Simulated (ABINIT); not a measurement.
YN:

```
Y N
1.0
     0.00000    2.43850    2.43850
     2.43850    0.00000    2.43850
     2.43850    2.43850    0.00000
Y N
1 1
Direct
  0.00000 0.00000 0.00000
  0.50000 0.50000 0.50000
```

Program: ABINIT 10.8.3 (patched build). Alike in all runs: cell as given.

**Question.** Order these runs on this cell by their pressure, lowest first.
A. level PBE; potentials or basis JTH PAW PBE v2.0; spin SOC, no magnetisation; k mesh 9 × 9 × 9; cutoff (eV) 707; smearing fermi-dirac 0.05 eV; fine-grid cutoff 1306.15 eV
B. level PBE0; potentials or basis PseudoDojo NC SR PBE v0.4.1 standard; spin off; k mesh 6 × 6 × 6; cutoff (eV) 952; smearing fixed; most SCF steps 60
C. level PBEsol; potentials or basis JTH PAW PBE v2.0; spin off; k mesh 9 × 9 × 9; cutoff (eV) 707; smearing fermi-dirac 0.05 eV; fine-grid cutoff 1306.15 eV
D. level LDA; potentials or basis JTH PAW LDA v2.0; spin off; k mesh 9 × 9 × 9; cutoff (eV) 707; smearing fermi-dirac 0.05 eV; fine-grid cutoff 1306.15 eV

**Answer.** D (-6.1 GPa), C (-2.2 GPa), B (0.2 GPa), A (2.9 GPa).

Caveats: the PAW data sets were made with another functional, which shifts forces and pressure a little (some runs); the potentials were made for another functional, which shifts forces and pressure (some runs).

Not every run made on this cell is shown here.

Wall-clock times with 2 atoms in the input: LDA band structure, 44 s on one thread; PBEsol band structure, 50 s on one thread; PBE band structure with spin-orbit coupling, 3.6 min on one thread; PBE0 single point, 25 min on 8 MPI ranks. They ran on Arm Neoverse V1 or Arm Neoverse V2. The times give a sense of scale, and aren't a controlled comparison. The hosts were shared with other jobs, which can slow a run.
